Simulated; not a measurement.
Write the native input for the program that does the following.

```
Task                                : band structure
Functional                          : r2SCAN
Potentials or basis                 : built-in PAW
Cutoff                              : 500 eV (not typed: the program's choice for these potentials)
k mesh                              : 7 × 7 × 5
Occupations                         : fermi-dirac, width 0.05 eV
Spin                                : no spin polarisation
Path                                : [["G", "M", "K", "G", "A", "L", "H", "A"], ["L", "M"], ["K", "H"]]
Points for each segment of the path : 14
```

Ti2Sn:

```
CELL_PARAMETERS angstrom
4.65300 0.00000 0.00000
-2.32650 4.02962 0.00000
0.00000 0.00000 5.70000
ATOMIC_POSITIONS crystal
Sn 0.66667 0.33333 0.75000
Sn 0.33333 0.66667 0.25000
Ti 0.00000 0.00000 0.50000
Ti 0.00000 0.00000 0.00000
Ti 0.66667 0.33333 0.25000
Ti 0.33333 0.66667 0.75000
```

These files were run (other wordings do the same):

input.yaml

```yaml
crystal:
  lattice:
    - [4.653, 0.0, 0.0]
    - [-2.3265, 4.0296162038, 0.0]
    - [0.0, 0.0, 5.7]
  atoms:
    - { symbol: Sn, position: [0.6666666667, 0.3333333333, 0.75] }
    - { symbol: Sn, position: [0.3333333333, 0.6666666667, 0.25] }
    - { symbol: Ti, position: [0.0, 0.0, 0.5] }
    - { symbol: Ti, position: [0.0, 0.0, 0.0] }
    - { symbol: Ti, position: [0.6666666667, 0.3333333333, 0.25] }
    - { symbol: Ti, position: [0.3333333333, 0.6666666667, 0.75] }
hamiltonian:
  xc: r2scan
  pseudopotentials: { kind: paw }
kpoints:
  mp_grid: { grid: [7, 7, 5] }
  band_path:
    path:
      - [[0.0, 0.0, 0.0], [0.5, 0.0, 0.0], [0.3333333333, 0.3333333333, 0.0], [0.0, 0.0, 0.0], [0.0, 0.0, 0.5], [0.5, 0.0, 0.5], [0.3333333333, 0.3333333333, 0.5], [0.0, 0.0, 0.5]]
      - [[0.5, 0.0, 0.5], [0.5, 0.0, 0.0]]
      - [[0.3333333333, 0.3333333333, 0.0], [0.3333333333, 0.3333333333, 0.5]]
    npoints: 14
scf:
  occupations: { method: fermi_dirac, width: 0.05 }
  n_extra_bands: 15
output:
  forces: true
  stress: true
  eigenvalues: true
  fatbands: true
```

Potentials or basis: built-in PAW.

Run with:

```bash
$ dft run input.yaml --threads 2 --pin off --max-ram 5632MiB --backend cpu --events-out ev --progress --plain --runs-dir out
```

Results of the run:

* Pressure: 2.7 GPa
* Band gap along the path: none (metal or under the smearing width)

Caveat: spin-orbit coupling is left out, which moves the levels of the heavy elements; the PAW data sets come from PBE, with cores solved anew for the run's functional, which leaves a small shift of forces and pressure.

Run time: 15 s on 2 threads of Intel(R) Xeon(R) 6975P-C (Granite Rapids), with other jobs on the host, peak memory 0.88 GiB.
